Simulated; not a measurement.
A sound run on MnPt (P4/mmm), volume scaled by 0.92, no spin polarisation (DFT, PBE, PAW with the program's default frozen-core files, scalar-relativistic):

```yaml
crystal:
  lattice:
    - [2.7524263782, 0.0, 0.0]
    - [0.0, 2.7524263782, 0.0]
    - [0.0, 0.0, 3.559675104]
  atoms:
    - { symbol: Mn, position: [0.0, 0.0, 0.0] }
    - { symbol: Pt, position: [0.5, 0.5, 0.5] }
kpoints:
  mp_grid: { grid: [12, 12, 9] }
scf:
  occupations: { method: fermi_dirac, width: 0.05 }
hamiltonian:
  xc: pbe
  pseudopotentials: { kind: paw }
output:
  forces: true
  stress: true
  eigenvalues: true
  write_density: true
  write_potential: true
  elf: true
  volumetric_format: npy
```

It converged in 7 iterations. The run has no spin polarisation. Pressure -4.49 GPa.

The input is then changed, output keys apart:

```diff
+  max_iter: 60
+basis:
+  ecutrho_ratio: 2
```

Task: What does the program do with it?

Result: The calculation finished and met its thresholds. Free energy -16421.7398 eV against -16421.7395 eV, cell moment 0.00 μB, pressure -4.47 GPa. The change did no harm here: the energy is that of the sound run to 1 meV per atom.
```
Warning: basis.ecutrho_ratio = 2 (ecutrho = 840 eV) is below the records' recommended 1680 eV
settings of this run that can trade accuracy for cost: basis.ecutrho_ratio < 4. Do not mix this run's numbers with those of runs without the same settings; the input reference describes each key
Engine: dft
Pseudopotentials: kind: paw
Pseudopotential: Mn, paw, valence charge 15, recommended cutoff 420 eV (normal), Mn.paw
Pseudopotential: Pt, paw, valence charge 18, recommended cutoff 420 eV (normal), Pt.paw
Functional definition: PBE
  parameter kappa = 0.804
  parameter beta = 0.06672455060314922
  exchange = pbe_x(kappa = kappa, mu = beta*pi^2/3)
  correlation = pbe_c(beta = beta)
Crystal: 2 atoms, lattice volume = 26.968 Å³
Basis set: ecut = 420 eV, 535 PW (Γ), exchange–correlation on 32×32×40 points (8 copies of the dense FFT grid, shifted against one another)
Bands: 21, of which v1, the nominal top of the filled ones, is band 17 counted from 1 (16 counted from 0)
Symmetry: 16 space group operations
Space group: P4/mmm (ITA 123), of the structure as read, at distance tolerance 3.0e-5 Å
k-points: 140 of 1296
Non-local potential: Mn, projectors of the file, l = 0: 3, l = 1: 2, l = 2: 3, l = 3: 1
[...]
  E_smearing   = -0.038010  (= −TS)
  E_closure    = 0.000000  (closes the sum)
  Σ components = -16421.739812   (vs F -16421.739812, Δ=0.00e0)
--- Forces (eV/Å), atoms counted from 1 ---
  atom   1  Mn    -0.00000000     0.00000000     0.00000000
  atom   2  Pt    -0.00000000     0.00000000     0.00000000
  max |Σ_I F_I| component: 1.40e-24 eV/Å
--- Stress (GPa, compression-positive) ---
      -11.017498       0.000000       0.000000
        0.000000     -11.017498       0.000000
        0.000000       0.000000       8.620070
  P = ⅓ Tr σ = -4.4716 GPa (-44.716 kbar)
--- Band table (eV; the first three rows and the last of 140) ---
  k-point 0: bands = ["-77.7707", "-57.8367", "-31.9484", "-31.8545", "-31.8545", "-26.5977", "-26.5099", "-26.5099", "11.6700", "14.9375", "14.9868", "18.1811", "18.1811", "19.6569", "20.0696", "21.3494", "22.2048", "22.5128", "22.5128", "24.7479", "32.7169"]
  k-point 1: bands = ["-77.7707", "-57.8367", "-31.9487", "-31.8542", "-31.8542", "-26.6004", "-26.5103", "-26.5103", "11.8360", "14.9841", "15.0787", "18.2263", "18.2263", "19.6892", "19.9772", "21.2642", "22.1614", "22.3346", "22.3346", "23.9832", "33.1067"]
  k-point 2: bands = ["-77.7706", "-57.8368", "-31.9496", "-31.8534", "-31.8534", "-26.6071", "-26.5113", "-26.5113", "12.3002", "15.1088", "15.3390", "18.3542", "18.3542", "19.7383", "19.7762", "20.9638", "21.8967", "21.8967", "22.0465", "22.4294", "34.1723"]
  k-point 139: bands = ["-77.7458", "-57.8085", "-32.0945", "-32.0945", "-31.8999", "-26.6424", "-26.6424", "-26.5901", "15.0436", "16.1566", "16.1566", "18.2990", "19.2664", "19.2664", "19.7156", "21.4219", "21.4568", "22.4772", "28.6337", "28.6337", "29.1711"]
settings of this run that can trade accuracy for cost: basis.ecutrho_ratio < 4. Do not mix this run's numbers with those of runs without the same settings; the input reference describes each key
```

Timing: of two timed runs behind this (inputs of 2 atoms), the shorter took 3.9 s of wall time and the longer 4.1 s, on one thread of Arm Neoverse V2. Launch command: `dft run input.yaml --threads 1 --pin off --max-ram 3072MiB --backend cpu --events-out ev --progress --plain --runs-dir out`. The hosts were shared with other jobs. The program was a development build.
